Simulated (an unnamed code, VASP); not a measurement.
**Cross-check of YMn6Sn6 between VASP and the unnamed code**

One calculation is typed for both programs; each brings its own data sets. How far apart do they land? The two relaxations start from unlike cells of this crystal (the structure described is the unnamed code's start), so only their ends are compared.

Main program and level: unnamed code; plane waves, with VASP 6.6.1 beside it; PBEsol.

### 1. The starting structure

It takes space group P6/mmm (No. 191, hexagonal). Conventional cell: a = 5.688 Å, b = 5.688 Å, c = 9.173 Å, α = 90.00°, β = 90.00°, γ = 120.00°. Nearest to Y lie 8 Sn at 3.08 to 3.28 Å. Nearest to Mn lie 6 Sn at 2.80 to 2.96 Å and 4 Mn at 2.84 Å. Nearest to Sn lie 6 Mn at 2.84 Å. Sn has 6 Mn at 2.80 Å and 3 Sn at 3.28 Å and 3 Y at 3.28 Å nearest. Sn has 6 Mn at 2.96 Å and 1 Sn at 3.01 Å and 1 Y at 3.08 Å nearest. Farther neighbours are not listed.

### 2. The unnamed code: relaxation of cell and atoms, PBEsol

The unnamed code runs on its default PAW (the set named soft_2) files.

The relaxed volume is the usual yardstick between codes: in a stiff, nearly cubic crystal its relative difference is about their pressure difference at one cell divided by the bulk modulus.

File input.yaml:

```yaml
crystal:
  lattice:
    - [5.6876392616, 0.0, 0.0]
    - [-2.8438196308, 4.9256400881, 0.0]
    - [0.0, 0.0, 9.17309658]
  atoms:
    - { symbol: "Y", position: [0.0, 0.0, 0.0] }
    - { symbol: Mn, position: [0.5, 0.0, 0.75310948], spin: 4.0 }
    - { symbol: Mn, position: [0.0, 0.5, 0.24689052], spin: -4.0 }
    - { symbol: Mn, position: [0.5, 0.0, 0.24689052], spin: -4.0 }
    - { symbol: Mn, position: [0.5, 0.5, 0.24689052], spin: -4.0 }
    - { symbol: Mn, position: [0.5, 0.5, 0.75310948], spin: 4.0 }
    - { symbol: Mn, position: [0.0, 0.5, 0.75310948], spin: 4.0 }
    - { symbol: Sn, position: [0.33333333, 0.66666667, 0.5] }
    - { symbol: Sn, position: [0.66666667, 0.33333333, 0.5] }
    - { symbol: Sn, position: [0.33333333, 0.66666667, 0.0] }
    - { symbol: Sn, position: [0.66666667, 0.33333333, 0.0] }
    - { symbol: Sn, position: [0.0, 0.0, 0.33572338] }
    - { symbol: Sn, position: [0.0, 0.0, 0.66427662] }
kpoints:
  mp_grid: { grid: [6, 6, 4] }
hamiltonian:
  xc: pbesol
scf:
  occupations: { method: gaussian, width: 0.1 }
output:
  forces: true
  stress: true
  eigenvalues: true
  populations: true
  write_density: true
  write_potential: true
  elf: true
  volumetric_format: npy
magnetization:
  spin_polarized: true
relax:
  adjacent_minimum: "off"
  f_tol: 0.005
  max_steps: 60
  cell: { stress_tol: 0.03 }
```

Run with:

```bash
$ dft run input.yaml --threads 4 --pin off --max-ram 16384MiB --backend cpu --events-out ev --progress --plain --runs-dir out
```

Numbers of over 12 decimals in the logs are rounded to 6 here.

What it wrote:

```text
Engine: dft, aarch64-unknown-linux-gnu
Pseudopotentials: kind: paw
Pseudopotential: Y, paw, valence charge 11, recommended cutoff 420 eV (normal), Y.paw
Pseudopotential: Mn, paw, valence charge 15, recommended cutoff 420 eV (normal), Mn.paw
Pseudopotential: Sn, paw, valence charge 14, recommended cutoff 420 eV (normal), Sn.paw
Functional definition: PBEsol
  exchange = pbesol_x
  correlation = pbesol_c
Crystal: 13 atoms, lattice volume = 256.987 Å³
Basis set: ecut = 420 eV, 5071 PW (Γ), exchange–correlation on 80×80×128 points (8 copies of the dense FFT grid, shifted against one another)
Bands: 126, of which v1, the nominal top of the filled ones, is band 93 counted from 1 (92 counted from 0)
Symmetry: 12 space group operations
Space group: P6mm (ITA 183), of the structure as read, at distance tolerance 6.4e-5 Å
Magnetic group: BNS 191.235 (UNI 1465), of the structure as read, at distance tolerance 6.4e-5 Å
k-points: 21 of 144 (time reversal used)
Non-local potential: Y, projectors of the file, l = 0: 3, l = 1: 2, l = 2: 2, l = 3: 1
Non-local potential: Mn, projectors of the file, l = 0: 3, l = 1: 2, l = 2: 3, l = 3: 1
Non-local potential: Sn, projectors of the file, l = 0: 2, l = 1: 2, l = 2: 2, l = 3: 2
PAW form: soft (Blöchl's): semilocal exchange-correlation on the pseudo side does not see the compensation charge
PAW frozen core: Y, regenerated for the run's functional, and the local potential with it (the file was generated under x = pbe(κ = 0.804, μ = 0.219515), c = pbe(β = 0.066725))
PAW frozen core: Mn, regenerated for the run's functional, and the local potential with it (the file was generated under x = pbe(κ = 0.804, μ = 0.219515), c = pbe(β = 0.066725))
PAW frozen core: Sn, regenerated for the run's functional, and the local potential with it (the file was generated under x = pbe(κ = 0.804, μ = 0.219515), c = pbe(β = 0.066725))
PAW one-centre angular grid: Y, 590 points (default); XC on 64 Gauss nodes
PAW one-centre angular grid: Mn, 590 points (default); XC on 64 Gauss nodes
PAW one-centre angular grid: Sn, 590 points (default); XC on 64 Gauss nodes
Initial density: superposition of atomic densities (chi_scale 0.1, normalization cell, long waves kept (reshape's long-wave potential 0.12 eV rms))
Starting moments: Σ|m| = 24 μB on 6 of 13 sites
Starting magnetic order: antiferromagnet; an inversion exchanges its spin sublattices: spin-degenerate at every k-point
Initial wavefunctions: pseudopotential atomic-orbital guess
Functional: x = pbesol(κ = 0.804, μ = 0.123457), c = pbesol(β = 0.046)
SCF iter   1: F=—  HF=-62705.407396 eV  |F-HF|=—  |Δ(HF+E_count)|=         —  Δρ=2.06e-2 (↑2.06e-2 ↓2.06e-2)  dr2=1.70e1  dr2_m=3.13e-1  M=0.001 μB ∫|m|=22.862 μB  β_m=0.30  ethr=3.10e-3  ⟨swp⟩=5.0  Hψ=19577  notcnv=0  defer=257
Mixer restart at iter 1: flushing history
preconditioner: auto → Kerker (q_TF=auto, 2.583 Å⁻¹)  [metal: Δε(μ)=0.007 eV  Ē_g=14.928 eV  σ=0.100 eV  W_gap=0.04  n_scr=72 (ndim 8)  ℏωp=26.9 eV  f_vac=0.000  D(μ)=11.37/eV (n_scr^D=98)]
spin=Collinear: Kerker preconditioning applied to the charge; magnetization (m = ρ↑ − ρ↓) channel mixes plain (no charge-response kernel on spin).
SCF iter   2: F=—  HF=-62704.767646 eV  |F-HF|=—  |Δ(HF+E_count)|=   6.40e-1  Δρ=1.42e-2 (↑1.42e-2 ↓1.42e-2)  dr2=9.72e0  dr2_m=1.71e-1  M=0.000 μB ∫|m|=22.655 μB  β_m=0.51  ethr=3.10e-3  ⟨swp⟩=2.0  Hψ=6467  notcnv=0  defer=949
SCF iter   3: F=—  HF=-62706.544065 eV  |F-HF|=—  |Δ(HF+E_count)|=    1.78e0  Δρ=1.27e-2 (↑1.26e-2 ↓1.27e-2)  dr2=3.24e0  dr2_m=2.76e-1  M=0.001 μB ∫|m|=21.793 μB  β_m=0.46  ethr=3.10e-3  ⟨swp⟩=2.3  Hψ=6411  notcnv=0  defer=955
SCF iter   4: F=—  HF=-62706.746352 eV  |F-HF|=—  |Δ(HF+E_count)|=   2.02e-1  Δρ=9.50e-3 (↑9.50e-3 ↓9.48e-3)  dr2=1.04e0  dr2_m=1.62e-1  M=0.000 μB ∫|m|=20.917 μB  β_m=0.63  ethr=1.75e-3  ⟨swp⟩=2.2  Hψ=6459  notcnv=0  defer=972
SCF iter   5: F=—  HF=-62706.554007 eV  |F-HF|=—  |Δ(HF+E_count)|=   1.92e-1  Δρ=8.97e-3 (↑8.90e-3 ↓8.97e-3)  dr2=4.22e-1  dr2_m=6.21e-2  M=0.001 μB ∫|m|=19.729 μB  β_m=0.88  ethr=5.65e-4  ⟨swp⟩=2.2  Hψ=7064  notcnv=0  defer=986
SCF iter   6: F=—  HF=-62706.710313 eV  |F-HF|=—  |Δ(HF+E_count)|=   1.56e-1  Δρ=3.15e-3 (↑3.15e-3 ↓3.04e-3)  dr2=4.41e-2  dr2_m=1.48e-2  M=-0.001 μB ∫|m|=19.714 μB  β_m=0.94  ethr=2.28e-4  ⟨swp⟩=2.0  Hψ=7476  notcnv=0  defer=1000
SCF iter   7: F=—  HF=-62706.731802 eV  |F-HF|=—  |Δ(HF+E_count)|=         —  Δρ=5.12e-3 (↑4.87e-3 ↓5.12e-3)  dr2=3.93e-3  dr2_m=5.80e-2  M=0.007 μB ∫|m|=19.048 μB  β_m=0.94  ethr=2.38e-5  ⟨swp⟩=2.2  Hψ=7754  notcnv=0  defer=1000
SCF iter   8: F=—  HF=-62706.721037 eV  |F-HF|=—  |Δ(HF+E_count)|=   1.08e-2  Δρ=1.29e-3 (↑9.68e-4 ↓1.29e-3)  dr2=1.50e-2  dr2_m=5.23e-4  M=-0.005 μB ∫|m|=18.833 μB  β_m=0.97  ethr=2.12e-6  ⟨swp⟩=2.7  Hψ=9619  notcnv=0  defer=1000
[...]
Harris-Foulkes:  -62708.122052 eV  (|F-HF|=1.46e-11)
Internal energy: -62708.081006 eV  (E = F + TS)
E sigma→0 (E₀):  -62708.101529 eV
Entropy (-TS):   -0.041046 eV (-3.157 meV/atom)
Fermi energy:    15.363282 eV
--- Per-component energies (eV) ---
  E_band       = -1489.674720
  E_kinetic    = 3291.679874
  E_local      = -16673.428391  (includes V_loc(G=0)·N_el)
  E_nonlocal   = 1341.196837
  E_hartree    = 8113.429803
  E_xc         = -3133.445339
  E_vxc        = -1663.863974  (∫ρ·V_xc dr)
  E_paw        = -34812.372154  (= ΣΔE_a)
  E_vpaw       = -4012.118235  (= ΣTr[D̂ρ^β])
  E_aug_tail   = -0.000058  (compensation charges beyond the density's cutoff)
  E_ewald      = -20838.017292
  E_core_change = 2.875713  (= ΣΔE_core)
  E_smearing   = -0.041046  (= −TS)
  E_closure    = 0.000000  (closes the sum)
  Σ components = -62708.122052   (vs F -62708.122052, Δ=0.00e0)
--- Forces (eV/Å), atoms counted from 1 ---
  atom   1  Y     -0.00000000     0.00000000    -0.00014278
  atom   2  Mn     0.00000000     0.00000000     0.00070607
  atom   3  Mn    -0.00000000     0.00000000    -0.00071469
  atom   4  Mn    -0.00000000    -0.00000000    -0.00071469
  atom   5  Mn     0.00000000     0.00000000    -0.00071469
  atom   6  Mn    -0.00000000    -0.00000000     0.00070607
  atom   7  Mn     0.00000000    -0.00000000     0.00070607
  atom   8  Sn     0.00000000    -0.00000000     0.00000363
  atom   9  Sn     0.00000000     0.00000000     0.00000363
  atom  10  Sn     0.00000000     0.00000000     0.00000536
  atom  11  Sn     0.00000000    -0.00000000     0.00000536
  atom  12  Sn     0.00000000     0.00000000    -0.00079920
  atom  13  Sn    -0.00000000     0.00000000     0.00094983
  max |Σ_I F_I| component: 3.33e-8 eV/Å
--- Stress (GPa, compression-positive) ---
       -0.003085       0.000000       0.000000
        0.000000      -0.003085      -0.000000
       -0.000000      -0.000000       0.017463
  P = ⅓ Tr σ = 0.0038 GPa (0.038 kbar)
--- Band table (eV; the first three rows and the last of 42) ---
  k-point 0 ↑: bands = [... 89 lower, 14.5725, 14.6614, 14.6614, 15.0985, 15.0985, 16.0197, 16.1135, 16.8556, ... 29 higher]
  k-point 1 ↑: bands = [... 89 lower, 14.5701, 14.6436, 14.6436, 15.2647, 15.2647, 16.0197, 16.2371, 16.8551, ... 29 higher]
  k-point 2 ↑: bands = [... 89 lower, 14.5641, 14.6203, 14.6203, 15.5284, 15.5284, 16.0197, 16.4991, 16.8442, ... 29 higher]
  k-point 20 ↓: bands = [... 89 lower, 14.8985, 15.2372, 15.5933, 15.5933, 15.8878, 15.8878, 15.9210, 16.4845, ... 29 higher]
--- Relaxed structure (5 steps of the walk, 4 accepted, 1 SCFs on fresh bases) ---
  F+E_penalty+E_count = -62708.12205211 eV   max|allowed force component| = 9.498e-4 eV/Å   (the final SCF, on the basis selected at the relaxed cell)
  cell:  # Å, volume = 222.5645 Å³
    - [5.397960, 0.0, 0.0]
    - [-2.698980, 4.674771, 0]
    - [0.0, 0, 8.819945]
  atoms:
    - { symbol: Y, position: [0, 0, 1.6559366563692529e-6] }
    - { symbol: Mn, position: [0.5, 0, 0.752449] }
    - { symbol: Mn, position: [5.551115123125783e-17, 0.500000, 0.247551] }
    - { symbol: Mn, position: [0.5, 0, 0.247551] }
    - { symbol: Mn, position: [0.5, 0.500000, 0.247551] }
    - { symbol: Mn, position: [0.5, 0.500000, 0.752449] }
    - { symbol: Mn, position: [5.551115123125783e-17, 0.500000, 0.752449] }
    - { symbol: Sn, position: [0.333333, 0.666667, 0.500000] }
    - { symbol: Sn, position: [0.666667, 0.333333, 0.500000] }
    - { symbol: Sn, position: [0.333333, 0.666667, -1.6491310258159777e-7] }
    - { symbol: Sn, position: [0.666667, 0.333333, -1.6491310258159772e-7] }
    - { symbol: Sn, position: [0, 0, 0.336105] }
    - { symbol: Sn, position: [0, 0, 0.663895] }
--- Löwdin populations: 13 sites ---
  site symbol       q [e]    m [muB]
     0      Y     10.9477     0.0000
     1     Mn     14.5515     2.4518
     2     Mn     14.5515    -2.4518
     3     Mn     14.5515    -2.4518
     4     Mn     14.5515    -2.4518
     5     Mn     14.5515     2.4518
     6     Mn     14.5515     2.4518
     7     Sn     14.2095     0.0000
     8     Sn     14.2095     0.0000
     9     Sn     14.3112    -0.0000
    10     Sn     14.3112    -0.0000
    11     Sn     14.3089     0.2044
    12     Sn     14.3089    -0.2044
  spilling = 0.005859 (of n_electrons = 185.000000)
```

Wall time 6.4 min (4 threads of Arm Neoverse V1, shared host); peak memory 1.7 GiB.

(Part 1 of 2 ends here.)

[Lines on the potential files, build, host, timing and source positions are cut from VASP's logs without a mark.]

[Logs are printed without paths, hosts, clocks, repeated set-up lines and the standing remarks that a program may print on its own settings, such as how far it seeks lower states.]

[Hosts, paths, dates, database ids (printed as entryN), source tags and the programs' standing remarks are cut or masked in the printed files.]

[VASP runs that did not converge can be left out without a line of their own.]
